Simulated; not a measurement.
# CoCl2 (R-3m): one cell under locks on the spin (series 3)

Task: run CoCl2 (R-3m) at one cell with the spin set up in several ways. Cell and atoms stay fixed.

The COD entry's cell or inner coordinates are ideal or old and differ from later refinements, so a difference from it is no clean test against experiment.

Computed with an electronic-structure code (DFT PBEsol+U (U_eff = 7 eV on Co d), plane waves, PAW, unless a step's input says otherwise).

## Step 1: The system as given

Symmetry: R-3m, No. 166, trigonal system. The conventional cell has a = 3.544 Å, b = 3.544 Å, c = 17.430 Å, α = 90.00°, β = 90.00°, γ = 120.00°. Around Co (site symmetry -3m) lie 6 Cl at 2.51 Å. Cl (site symmetry 3m) is surrounded by 3 Co at 2.51 Å.

Structure file:

```cif
data_structure
_symmetry_space_group_name_H-M 'P 1'
_symmetry_Int_Tables_number 1
_cell_length_a 6.1598
_cell_length_b 6.1598
_cell_length_c 6.1598
_cell_angle_alpha 33.437
_cell_angle_beta 33.437
_cell_angle_gamma 33.437
_cell_volume 63.20
loop_
_atom_site_label
_atom_site_type_symbol
_atom_site_fract_x
_atom_site_fract_y
_atom_site_fract_z
_atom_site_occupancy
Co1 Co 0.00000 0.00000 0.00000 1
Cl1 Cl 0.25000 0.25000 0.25000 1
Cl2 Cl 0.75000 0.75000 0.75000 1
```

The runs: ferromagnetic start, free, default search; total moment held at first, then free, 1.50 μB per cell; total moment locked, 0.75 μB per cell.

An earlier series on this cell reached its lowest free state from «ferromagnetic start, free, symmetry kept, no search», perhaps among other starts.

## Step 2: Ferromagnetic start, free, default search

File input.yaml:

```yaml
crystal:
  lattice:
    - [1.77199906, 1.02306413, 5.80999978]
    - [-1.77199906, 1.02306413, 5.80999978]
    - [0.0, -2.04612827, 5.80999978]
  atoms:
    - { symbol: Co, position: [0.0, 0.0, 0.0], spin: 3.0 }
    - { symbol: Cl, position: [0.25, 0.25, 0.25] }
    - { symbol: Cl, position: [0.75, 0.75, 0.75] }
basis:
  ecutwfc: 420
  ecutrho_ratio: 4
kpoints:
  mp_grid: { grid: [6, 6, 6] }
hamiltonian:
  xc: pbesol
  hubbard: { sites: [{ site: 0, l: d, u_eff: 7.0 }] }
scf:
  occupations: { method: gaussian, width: 0.05 }
output:
  forces: true
  stress: true
  eigenvalues: true
  populations: true
  hubbard: { sites: [{ site: 0, l: d }] }
magnetization:
  spin_polarized: true
```

Run with:

```sh
$ dft run input.yaml --threads 2 --pin off --max-ram 3072MiB --backend cpu --events-out ev --progress --plain --runs-dir out
```

Log, shortened:

```text
Warning: RAYON_NUM_THREADS=2 ignored (pool sized by the plan → 2); use --threads N
[...]
Co: projections on atomic orbitals take those of the free atom [Ne] 3s2 3p6 3d7 4s2, of charge +0.00 (hamiltonian.pseudopotentials.projection_atoms); the dataset's partial waves leave at most 1.4e-6 of an orbital's norm unspanned inside its sphere
Cl: projections on atomic orbitals take those of the free atom [Ne] 3s2 3p5, of charge +0.00 (hamiltonian.pseudopotentials.projection_atoms); the dataset's partial waves leave at most 2.1e-7 of an orbital's norm unspanned inside its sphere
[...]
Pseudopotentials: kind: paw
Pseudopotential: Co, paw, valence charge 17, recommended cutoff 420 eV (normal), Co.paw
Pseudopotential: Cl, paw, valence charge 7, recommended cutoff 420 eV (normal), Cl.paw
Functional definition: PBEsol
[...]
Crystal: 3 atoms, lattice volume = 63.197 Å³
Basis set: ecut = 420 eV, 1219 PW (Γ), FFT grids on a1−a3, a2−a3, a3, exchange–correlation on 48×48×90 points (8 copies of the dense FFT grid, shifted against one another)
Bands: 21, of which v1, the nominal top of the filled ones, is band 16 counted from 1 (15 counted from 0)
Symmetry: 12 space group operations
Space group: R-3m (ITA 166), of the structure as read, at distance tolerance 4.0e-5 Å
Magnetic group: BNS 166.97 (UNI 1327), of the structure as read, at distance tolerance 4.0e-5 Å
k-points: 32 of 216
[...]
Starting moments: Σ|m| = 3 μB on 1 of 3 sites
[...]
Spin contamination: 0.0040 ħ² per cell (⟨S²⟩ above its minimum at these occupations)
Per-site moments (μB) at R_I (Å): [(2.742465211263724, 1.0350706730729946), (0.06985269604474761, 1.0350706730729946), (0.06985269604474731, 1.0350706730729946)]
Free energy (F): -7214.742150 eV
[...]
E sigma→0 (E₀):  -7214.742150 eV
Fermi energy:    6.047542 eV
[...]
--- Forces (eV/Å), atoms counted from 1 ---
  atom   1  Co    -0.00000000     0.00000000     0.00000000
  atom   2  Cl     0.00000000    -0.00000000     0.85892862
  atom   3  Cl     0.00000000     0.00000000    -0.85892862
[...]
--- Stress (GPa, compression-positive) ---
       -1.852233       0.000000       0.000000
        0.000000      -1.852233       0.000000
        0.000000       0.000000      -4.570089
  P = ⅓ Tr σ = -2.7582 GPa (-27.582 kbar)
--- Band table (eV; the first three rows and the last of 64) ---
[... band rows left out ...]
[...]
Occupation matrices written to <dir>
--- Löwdin populations: 3 sites ---
  site symbol       q [e]    m [muB]
     0     Co     15.8148     2.7864
     1     Cl      7.5015     0.1024
     2     Cl      7.5015     0.1024
  spilling = 0.005878 (of n_electrons = 31.000000)
--- Occupation matrices: 1 shell (run DFT+U table (all-electron-ortho-atomic); ε = 1.07e-3) ---
  Co0 d_3D: site group D3d (-3m)
  Co0 d_3D up     Tr n = 4.9934  λ = 0.998 0.998 0.999 0.999 0.999  [5× z2 0.20 (T2g 0.60) Eg(0.80)]
  Co0 d_3D dn     Tr n = 2.2186  λ = 0.019 0.104 0.104 0.996 0.996  [z2 1.00 (T2g 1.00) A1g(1.00) | 2× x2-y2 0.28 (Eg 0.95) Eg(1.00) | 2× xz 0.28 (T2g 0.95) Eg(1.00)]
  Tr n, λ and their labels are of the run-group-symmetrised matrices; stabiliser: 12 of 24 elements of G0×{1,Θ} (closed), max defect 3.5e-15 at τ = 2.3e-4
```

Run time: 20 s. Hardware: 2 threads of Intel Xeon Platinum 8488C (Sapphire Rapids), shared host; peak memory 0.74 GiB.

End state: a gap on the mesh of 3.78 eV, pressure -2.8 GPa, moments in spheres Co 2.74; Cl 0.07 μB, largest force component 0.86 eV/Å, 12 symmetry operations imposed.

How the shells are filled (orbitals counted by the eigenvalues of the occupation matrices):

```csv
shell,channel,electrons,over 0.8,0.2 to 0.8,under 0.2
Co 3d (atom 1),up,4.99,5,0,0
Co 3d (atom 1),down,2.22,2,0,3
```

## Step 3: Total moment held at first, then free, 1.50 μB per cell

Changes to input.yaml since step 2:

```diff
@@ -6,3 +6,3 @@
   atoms:
-    - { symbol: Co, position: [0.0, 0.0, 0.0], spin: 3.0 }
+    - { symbol: Co, position: [0.0, 0.0, 0.0], spin: 1.5 }
     - { symbol: Cl, position: [0.25, 0.25, 0.25] }
@@ -19,2 +19,4 @@
   occupations: { method: gaussian, width: 0.05 }
+  lower_state_search: "off"
+  max_iter: 150
 output:
@@ -27 +29,3 @@
   spin_polarized: true
+  initial_magnetization: 1.5
+  spin_locking: { lock_magnetization: soft, n_iters: 6 }
```

The lock is temporary (n_iters 6) and is released on the way.

Run with:

```sh
$ dft run input.yaml --threads 2 --pin off --max-ram 3072MiB --backend cpu --events-out ev --progress --plain --runs-dir out
```

Log:

```text
Warning: output.stress: scf.convergence.dr2_threshold = 1e-7 eV (the SCF's general default) is looser than the 3e-10 eV advised for a printed stress (1e-10 eV for each atom of the cell: 3). What an SCF threshold leaves in a stress goes as its square root, and in the free energy as the threshold itself, and one threshold admits the most on a small cell: of the crystals measured, under no hybrid functional and no lock of the moments, on runs that ended without the residual-converged pass, on stresses that held no estimate of that error, the worst erred by over 100 MPa in a component at 1e-7 eV an atom and by under 5 at 1e-10. Set scf.convergence.dr2_threshold to 3e-10 eV or tighter. The threshold is an SCF's pass mark: one that does not reach it within its budget of iterations ends unconverged, or closes short of it on a stop that the run arms, and scf.convergence.dr2_threshold's page says what that costs each kind of run
Warning: RAYON_NUM_THREADS=2 ignored (pool sized by the plan → 2); use --threads N
basis.fft_grid_basis auto: the FFT boxes are laid along the combinations [[1, 0, -1], [0, 1, -1], [0, 0, 1]] of the cell's own vectors, 3.544, 3.544 and 6.160 Å long. The dense box has 24×24×45 points. Along the cell's own vectors, as sized, it would have 45×45×45, 3.52 times as many. Of the 12 symmetry operations that the crystal satisfies within crystal.symmetry.tolerance (time reversal apart; of a slab, those that keep its plane) the dense box along the cell's own vectors carries 12, and the one as laid loses 8 of those. basis.fft_grid_basis: typed keeps the cell's own vectors: state it where this run's energies or levels are differenced outside the engine with another run's, or held beside a run that keeps those vectors.
Co: projections on atomic orbitals take those of the free atom [Ne] 3s2 3p6 3d7 4s2, of charge +0.00 (hamiltonian.pseudopotentials.projection_atoms); the dataset's partial waves leave at most 1.4e-6 of an orbital's norm unspanned inside its sphere
Cl: projections on atomic orbitals take those of the free atom [Ne] 3s2 3p5, of charge +0.00 (hamiltonian.pseudopotentials.projection_atoms); the dataset's partial waves leave at most 2.1e-7 of an orbital's norm unspanned inside its sphere
Engine: dft, x86_64-unknown-linux-gnu
[... 4 set-up lines as earlier in the session ...]
  exchange = pbesol_x
  correlation = pbesol_c
Crystal: 3 atoms, lattice volume = 63.197 Å³
Basis set: ecut = 420 eV, 1219 PW (Γ), FFT grids on a1−a3, a2−a3, a3, exchange–correlation on 48×48×90 points (8 copies of the dense FFT grid, shifted against one another)
Bands: 21, of which v1, the nominal top of the filled ones, is band 16 counted from 1 (15 counted from 0)
[... 2 set-up lines as earlier in the session ...]
Magnetic group: BNS 166.97 (UNI 1327), of the structure as read, at distance tolerance 4.0e-5 Å
k-points: 32 of 216
Non-local potential: Co, projectors of the file, l = 0: 3, l = 1: 2, l = 2: 3, l = 3: 1
Non-local potential: Cl, projectors of the file, l = 0: 2, l = 1: 2, l = 2: 2
PAW form: soft (Blöchl's): semilocal exchange-correlation on the pseudo side does not see the compensation charge
PAW frozen core: Co, regenerated for the run's functional, and the local potential with it (the file was generated under x = pbe(κ = 0.804, μ = 0.2195149727645171), c = pbe(β = 0.06672455060314922))
PAW frozen core: Cl, regenerated for the run's functional, and the local potential with it (the file was generated under x = pbe(κ = 0.804, μ = 0.2195149727645171), c = pbe(β = 0.06672455060314922))
PAW one-centre angular grid: Co, 590 points (default); XC on 64 Gauss nodes
PAW one-centre angular grid: Cl, 110 points (default); XC on 64 Gauss nodes
Initial density: superposition of atomic densities (chi_scale 0.1, normalization cell, long waves kept (reshape's long-wave potential 0.27 eV rms))
Starting moments: Σ|m| = 1.5 μB on 1 of 3 sites
Initial wavefunctions: pseudopotential atomic-orbital guess
Functional: x = pbesol(κ = 0.804, μ = 0.12345679012345678), c = pbesol(β = 0.046)
SCF iter   1: F=—  HF=-7227.142453 eV  |F-HF|=—  |Δ(HF+E_count)|=         —  Δρ=2.94e-1 (↑1.42e-1 ↓2.94e-1)  dr2=1.26e2  dr2_m=3.38e0  M=1.500 μB ∫|m|=1.501 μB  β_m=0.30  ethr=3.10e-3  ⟨swp⟩=5.5  Hψ=6017  notcnv=0
preconditioner: auto → Kerker (q_TF=auto, 2.423 Å⁻¹)  [metal: Δε(μ)=0.008 eV  Ē_g=13.240 eV  σ=0.050 eV  W_gap=0.09  n_scr=16 (ndim 8)  ℏωp=22.4 eV  f_vac=0.043  D(μ)=3.99/eV (n_scr^D=36)]
spin=Collinear: Kerker preconditioning applied to the charge; magnetization (m = ρ↑ − ρ↓) channel mixes plain (no charge-response kernel on spin).
SCF iter   2: F=—  HF=-7211.893955 eV  |F-HF|=—  |Δ(HF+E_count)|=    1.52e1  Δρ=7.56e-2 (↑4.05e-2 ↓7.56e-2)  dr2=4.76e0  dr2_m=3.75e-1  M=1.500 μB ∫|m|=1.534 μB  β_m=0.29  ethr=3.10e-3  ⟨swp⟩=3.8  Hψ=4003  notcnv=0  defer=53
SCF iter   3: F=—  HF=-7211.451804 eV  |F-HF|=—  |Δ(HF+E_count)|=   4.42e-1  Δρ=4.83e-2 (↑2.78e-2 ↓4.83e-2)  dr2=3.14e0  dr2_m=3.87e-1  M=1.500 μB ∫|m|=1.566 μB  β_m=0.64  ethr=3.10e-3  ⟨swp⟩=2.1  Hψ=3121  notcnv=0  defer=60
SCF iter   4: F=—  HF=-7213.220161 eV  |F-HF|=—  |Δ(HF+E_count)|=    1.77e0  Δρ=3.93e-2 (↑3.09e-2 ↓3.93e-2)  dr2=1.87e0  dr2_m=1.97e-2  M=1.500 μB ∫|m|=2.125 μB  β_m=0.65  ethr=3.10e-3  ⟨swp⟩=3.4  Hψ=2850  notcnv=0  defer=59
SCF iter   5: F=—  HF=-7213.045321 eV  |F-HF|=—  |Δ(HF+E_count)|=   1.75e-1  Δρ=2.08e-2 (↑4.11e-3 ↓2.08e-2)  dr2=2.68e-1  dr2_m=5.22e-2  M=1.500 μB ∫|m|=2.231 μB  β_m=0.76  ethr=3.10e-3  ⟨swp⟩=2.3  Hψ=2503  notcnv=0  defer=59
SCF iter   6: F=—  HF=-7213.059813 eV  |F-HF|=—  |Δ(HF+E_count)|=   1.45e-2  Δρ=8.20e-3 (↑8.20e-3 ↓4.92e-3)  dr2=3.57e-2  dr2_m=2.30e-2  M=1.500 μB ∫|m|=2.346 μB  β_m=0.88  ethr=8.66e-4  ⟨swp⟩=2.4  Hψ=2322  notcnv=0  defer=60
SCF iter   7: F=—  HF=-7213.070886 eV  |F-HF|=—  |Δ(HF+E_count)|=   1.11e-2  Δρ=4.03e-3 (↑4.62e-4 ↓4.03e-3)  dr2=1.10e-2  dr2_m=2.40e-3  M=1.500 μB ∫|m|=2.432 μB  β_m=0.94  ethr=1.15e-4  ⟨swp⟩=2.7  Hψ=2572  notcnv=0  defer=62
SCF iter   8: F=—  HF=-7213.072142 eV  |F-HF|=—  |Δ(HF+E_count)|=   1.26e-3  Δρ=3.42e-3 (↑2.71e-3 ↓3.42e-3)  dr2=4.91e-4  dr2_m=5.34e-3  M=1.500 μB ∫|m|=2.439 μB  β_m=0.97  ethr=3.56e-5  ⟨swp⟩=2.3  Hψ=1852  notcnv=0  defer=61
SCF iter   9: F=—  HF=-7213.076199 eV  |F-HF|=—  |Δ(HF+E_count)|=   4.06e-3  Δρ=1.74e-3 (↑8.35e-4 ↓1.74e-3)  dr2=3.43e-4  dr2_m=9.38e-4  M=1.500 μB ∫|m|=2.425 μB  β_m=0.98  ethr=1.58e-6  ⟨swp⟩=2.0  Hψ=2338  notcnv=0  defer=61
SCF iter  10: F=—  HF=-7213.154028 eV  |F-HF|=—  |Δ(HF+E_count)|=         —  Δρ=6.11e-2 (↑2.35e-2 ↓6.11e-2)  dr2=1.17e0  dr2_m=9.24e-1  M=2.582 μB ∫|m|=2.683 μB  β_m=0.98  ethr=1.11e-6  ⟨swp⟩=2.0  Hψ=2138  notcnv=0  defer=61
[... 1 line left out ...]
magnetisation lock released at iteration 10: constraint 0 (total_moment) let go, since its count of iterations ended; one Fermi level fills both spin channels from this iteration on; total moment +1.500 μB on the last held iteration's output density and +1.500 μB on this iteration's input density, against a target of +1.500 μB; at the last held iteration this SCF's convergence gates had not closed, onsite_residual furthest over its threshold, at 1.1e-3 eV against 1.0e-7 eV (among their readings dr2 stood at 3.4e-4 eV, dr2_m at 9.4e-4 eV, against a threshold of 1.0e-7 eV): the hold had not settled, and a moment that is lost after this release does not show that the target's state does not exist
[... 2 lines left out ...]
SCF iter  13: F=—  HF=-7214.680833 eV  |F-HF|=—  |Δ(HF+E_count)|=   2.11e-1  Δρ=1.53e-2 (↑3.38e-3 ↓1.53e-2)  dr2=7.98e-2  dr2_m=3.56e-2  M=3.000 μB ∫|m|=3.013 μB  β_m=0.92  ethr=9.99e-4  ⟨swp⟩=3.0  Hψ=2870  notcnv=0  defer=70
SCF iter  14: F=—  HF=-7214.674904 eV  |F-HF|=—  |Δ(HF+E_count)|=   5.93e-3  Δρ=1.28e-2 (↑4.75e-3 ↓1.28e-2)  dr2=7.05e-2  dr2_m=3.99e-2  M=3.000 μB ∫|m|=3.011 μB  β_m=0.96  ethr=2.57e-4  ⟨swp⟩=3.0  Hψ=3321  notcnv=0  defer=73
SCF iter  15: F=—  HF=-7214.729899 eV  |F-HF|=—  |Δ(HF+E_count)|=   5.50e-2  Δρ=5.08e-3 (↑8.33e-4 ↓5.08e-3)  dr2=1.73e-2  dr2_m=3.97e-3  M=3.000 μB ∫|m|=3.013 μB  β_m=0.98  ethr=2.27e-4  ⟨swp⟩=2.6  Hψ=2041  notcnv=0  defer=73
SCF iter  16: F=—  HF=-7214.740517 eV  |F-HF|=—  |Δ(HF+E_count)|=   1.06e-2  Δρ=8.60e-4 (↑5.35e-4 ↓8.60e-4)  dr2=7.29e-4  dr2_m=7.60e-5  M=3.000 μB ∫|m|=3.014 μB  β_m=0.97  ethr=5.59e-5  ⟨swp⟩=2.1  Hψ=2255  notcnv=0  defer=73
SCF iter  17: F=—  HF=-7214.741697 eV  |F-HF|=—  |Δ(HF+E_count)|=   1.18e-3  Δρ=1.75e-3 (↑4.95e-4 ↓1.75e-3)  dr2=1.40e-3  dr2_m=6.50e-4  M=3.000 μB ∫|m|=3.014 μB  β_m=0.97  ethr=2.35e-6  ⟨swp⟩=2.0  Hψ=2667  notcnv=0  defer=73
SCF iter  18: F=—  HF=-7214.741764 eV  |F-HF|=—  |Δ(HF+E_count)|=   6.68e-5  Δρ=1.60e-3 (↑5.03e-4 ↓1.60e-3)  dr2=1.07e-3  dr2_m=5.77e-4  M=3.000 μB ∫|m|=3.014 μB  β_m=0.84  ethr=2.35e-6  ⟨swp⟩=1.0  Hψ=1383  notcnv=0  defer=73
SCF iter  19: F=—  HF=-7214.742145 eV  |F-HF|=—  |Δ(HF+E_count)|=   3.81e-4  Δρ=1.81e-4 (↑4.26e-5 ↓1.81e-4)  dr2=2.25e-5  dr2_m=5.93e-6  M=3.000 μB ∫|m|=3.014 μB  β_m=0.92  ethr=2.35e-6  ⟨swp⟩=2.1  Hψ=1874  notcnv=0  defer=73
SCF iter  20: F=—  HF=-7214.742148 eV  |F-HF|=—  |Δ(HF+E_count)|=   3.28e-6  Δρ=3.00e-5 (↑2.95e-5 ↓3.00e-5)  dr2=5.04e-6  dr2_m=3.64e-8  M=3.000 μB ∫|m|=3.014 μB  β_m=0.96  ethr=7.25e-8  ⟨swp⟩=2.3  Hψ=2062  notcnv=0  defer=73
SCF iter  21: F=—  HF=-7214.742150 eV  |F-HF|=—  |Δ(HF+E_count)|=   1.78e-6  Δρ=1.09e-5 (↑1.06e-5 ↓1.09e-5)  dr2=8.54e-7  dr2_m=6.77e-9  M=3.000 μB ∫|m|=3.014 μB  β_m=0.98  ethr=1.63e-8  ⟨swp⟩=2.1  Hψ=1738  notcnv=0  defer=73
SCF iter  22: F=-7214.742150 eV  HF=-7214.742150 eV  |F-HF|=9.57e-8  |Δ(HF+E_count)|=   6.15e-7  Δρ=5.63e-6 (↑3.00e-6 ↓5.63e-6)  dr2=3.43e-8  dr2_m=3.41e-9  M=3.000 μB ∫|m|=3.014 μB  ethr=3.23e-10  ⟨swp⟩=6.5  Hψ=6749  notcnv=0
SCF 1 converged in 22 iterations: F = -7214.742150 eV  dr2 = 3.43e-8
SCF converged after 22 iterations
Magnetization: 3.0000 μB (17.0000 up, 14.0000 down)
Absolute magnetization: 3.0116 μB (∫|ρ↑−ρ↓|, with the PAW one-centre terms)
Spin contamination: 0.0040 ħ² per cell (⟨S²⟩ above its minimum at these occupations)
Per-site moments (μB) at R_I (Å): [(2.742433624370603, 1.0350706730729946), (0.06987090815633196, 1.0350706730729946), (0.06987090815633179, 1.0350706730729946)]
--- Magnetisation constraints (ε_frz = 1.0e-4 eV) ---
  site  kind          target   achieved (μB)  |Δ|max (μB)  g (eV/μB)  λ_eff  esc  ok  flags
  cell  total_moment  +1.5000  +3.0000        1.50e0       +0.00e0    0.000  0    —   released
Free energy (F): -7214.742150 eV
Harris-Foulkes:  -7214.742150 eV  (|F-HF|=9.57e-8)
Internal energy: -7214.742150 eV  (E = F + TS)
E sigma→0 (E₀):  -7214.742150 eV
Fermi energy:    6.047294 eV
--- Per-component energies (eV) ---
  E_band       = -523.953819
  E_kinetic    = 759.408383
  E_local      = -5219.075637  (includes V_loc(G=0)·N_el)
  E_nonlocal   = 523.203288
  E_hartree    = 2178.862696
  E_xc         = -363.672080
  E_vxc        = -439.215365  (∫ρ·V_xc dr)
  E_hubbard    = 0.767007  (on-site DFT+U / exact-exchange correction)
  E_vhub       = -23.707608  (the Hubbard potential's part of the band-sum identity)
  E_paw        = -2767.948002  (= ΣΔE_a)
  E_vpaw       = -482.290882  (= ΣTr[D̂ρ^β])
  E_aug_tail   = 0.000245  (compensation charges beyond the density's cutoff)
  E_ewald      = -2326.633333
  E_core_change = 0.345283  (= ΣΔE_core)
  E_smearing   = -0.000000  (= −TS)
  E_closure    = 0.000000  (closes the sum)
  Σ components = -7214.742150   (vs F -7214.742150, Δ=0.00e0)
--- Forces (eV/Å), atoms counted from 1 ---
  atom   1  Co    -0.00000000     0.00000000    -0.00000000
  atom   2  Cl     0.00000000    -0.00000000     0.85900178
  atom   3  Cl     0.00000000     0.00000000    -0.85900178
  max |Σ_I F_I| component: 1.11e-16 eV/Å
--- Stress (GPa, compression-positive) ---
       -1.855143       0.000000       0.000000
        0.000000      -1.855143       0.000000
        0.000000       0.000000      -4.572372
  P = ⅓ Tr σ = -2.7609 GPa (-27.609 kbar)
--- Band table (eV; the first three rows and the last of 64) ---
  k-point 0 ↑: bands = ["-92.2019", "-56.0335", "-55.3602", "-55.3602", "-10.2150", "-9.3249", "-2.8856", "-2.6510", "-2.6510", "-1.2638", "-1.2638", "0.4358", "3.6697", "3.6697", "3.7212", "4.0314", "4.0314", "8.5837", "10.6450", "13.7960", "13.7960"]
  k-point 1 ↑: bands = ["-92.2019", "-56.0334", "-55.3609", "-55.3604", "-10.0368", "-9.3119", "-2.7925", "-2.6115", "-2.5518", "-1.3458", "-1.2420", "0.5733", "2.7292", "3.1383", "3.4405", "3.7949", "3.9312", "9.5650", "11.6194", "12.7869", "14.2661"]
  k-point 2 ↑: bands = ["-92.2020", "-56.0333", "-55.3624", "-55.3608", "-9.6450", "-9.2774", "-2.6504", "-2.5505", "-2.2692", "-1.6003", "-1.1555", "0.8275", "1.4715", "2.0799", "2.9395", "3.5417", "3.8010", "10.1806", "11.7109", "13.4205", "14.1108"]
  k-point 31 ↓: bands = ["-88.9462", "-52.5638", "-52.3049", "-52.3049", "-9.8796", "-9.5114", "0.4192", "0.4192", "1.1330", "2.3402", "3.0748", "3.0748", "3.6324", "3.6324", "7.9369", "8.3243", "8.3243", "10.3904", "11.0409", "14.4670", "14.4670"]
Occupation matrices written to <dir>
--- Löwdin populations: 3 sites ---
  site symbol       q [e]    m [muB]
     0     Co     15.8148     2.7863
     1     Cl      7.5015     0.1024
     2     Cl      7.5015     0.1024
  spilling = 0.005878 (of n_electrons = 31.000000)
--- Occupation matrices: 1 shell (run DFT+U table (all-electron-ortho-atomic); ε = 2.00e-2, under-converged) ---
  Co0 d_3D: site group D3d (-3m)
  Co0 d_3D up     Tr n = 4.9934  λ = 0.998 0.998 0.999 0.999 0.999  [5× z2 0.20 (T2g 0.60) Eg(0.80)]
  Co0 d_3D dn     Tr n = 2.2187  λ = 0.019 0.104 0.104 0.996 0.996  [z2 1.00 (T2g 1.00) A1g(1.00) | 2× x2-y2 0.28 (Eg 0.95) Eg(1.00) | 2× xz 0.28 (T2g 0.95) Eg(1.00)]
  Tr n, λ and their labels are of the run-group-symmetrised matrices; stabiliser: 12 of 24 elements of G0×{1,Θ} (closed), max defect 3.5e-15 at τ = 3.1e-2
```

It took 4.5 s on 2 threads of Intel Xeon Platinum 8488C (Sapphire Rapids), shared host; peak memory 0.47 GiB.

It ends with a gap on the mesh of 3.78 eV, pressure -2.8 GPa, moments in spheres Co 2.74; Cl 0.07 μB, largest force component 0.86 eV/Å, 12 symmetry operations imposed.

How the shells are filled (orbitals counted by the eigenvalues of the occupation matrices):

```csv
shell,channel,electrons,over 0.8,0.2 to 0.8,under 0.2
Co 3d (atom 1),up,4.99,5,0,0
Co 3d (atom 1),down,2.22,2,0,3
```

(Continued in part 2 of 2.)
